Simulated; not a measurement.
Crystal: Ta2O5.

```xyz
7
Lattice="4.4186 -3.3268 0.0000 4.4186 3.3268 0.0000 -4.1759 0.0000 4.4597" Properties=species:S:1:pos:R:3 pbc="T T T"
Ta    3.2268   -0.0887    3.9286
Ta    1.4345   -0.0887    0.5311
O     2.1661    1.6166    0.1387
O    -0.3065   -0.0836    1.2206
O     4.9678   -0.0836    3.2392
O     2.4953    1.6166    4.3210
O     2.3307   -0.2870    2.2299
```

The cell comes from a database or a generator and needn't be the stable form of this composition.

- Program: an electronic-structure code
- Task: relaxation of cell and atoms
- Functional: PBEsol
- Potentials or basis: built-in PAW
- Cutoff: 420 eV (not typed: the program's choice for these potentials)
- k mesh: 6 × 6 × 6
- Occupations: fermi-dirac, width 0.05 eV
- Spin: no spin polarisation
- Hubbard terms: Ta d U = 6.2 eV

At the start: volume 18.73 Å³/atom.

Q: Where does the relaxation end?

A: It ends after 8 steps and the volume is 18.59 Å³/atom (-0.7 %); space group C2/m (No. 12, to 0.05 Å).

Step by step:
```tsv
step	energy change (eV)	largest force (eV/Å)	volume (Å³)
1	0.0000	0.4855	131.11
2	-0.0141	0.3741	130.72
3	-0.0268	0.1049	130.07
4	-0.0426	0.1132	130.33
5	-0.0432	0.0100	130.45
6	-0.0412	0.0103	130.45
7	-0.0422	0.0036	130.16
8	-0.0415	0.0036	130.16
```

Final structure:
```yaml
crystal:
  lattice:
    - [4.38071, -3.34374, 0.02471]
    - [4.38071, 3.34374, 0.02471]
    - [-4.11512, 0.00000, 4.41979]
  atoms:
    - { symbol: Ta, position: [0.79653, 0.76540, 0.88210] }
    - { symbol: Ta, position: [0.23460, 0.20347, 0.11790] }
    - { symbol: O, position: [0.01558, 0.48448, 0.00008] }
    - { symbol: O, position: [0.10740, 0.07629, 0.27068] }
    - { symbol: O, position: [0.92371, 0.89260, 0.72932] }
    - { symbol: O, position: [0.51552, 0.98442, 0.99992] }
    - { symbol: O, position: [0.51565, 0.48435, 0.50000] }
```

Caveat: the plane-wave basis is chosen anew once the cell has moved, so the energies of steps on either side of that aren't comparable; the pressure holds a Pulay correction of +0.5 GPa for the finite cutoff; the PAW data sets come from PBE, with cores solved anew for the run's functional, which leaves a small shift of forces and pressure.

Run time: the PBEsol+U cell relaxation behind this (7 atoms in its input) took 74 s (wall time) on 4 threads of Arm Neoverse V1, with a peak memory of 0.72 GiB. The command was `dft run input.yaml --threads 4 --pin off --max-ram 11264MiB --backend cpu --events-out ev --progress --plain --runs-dir out`. The host was shared with other jobs. The program was a development build.
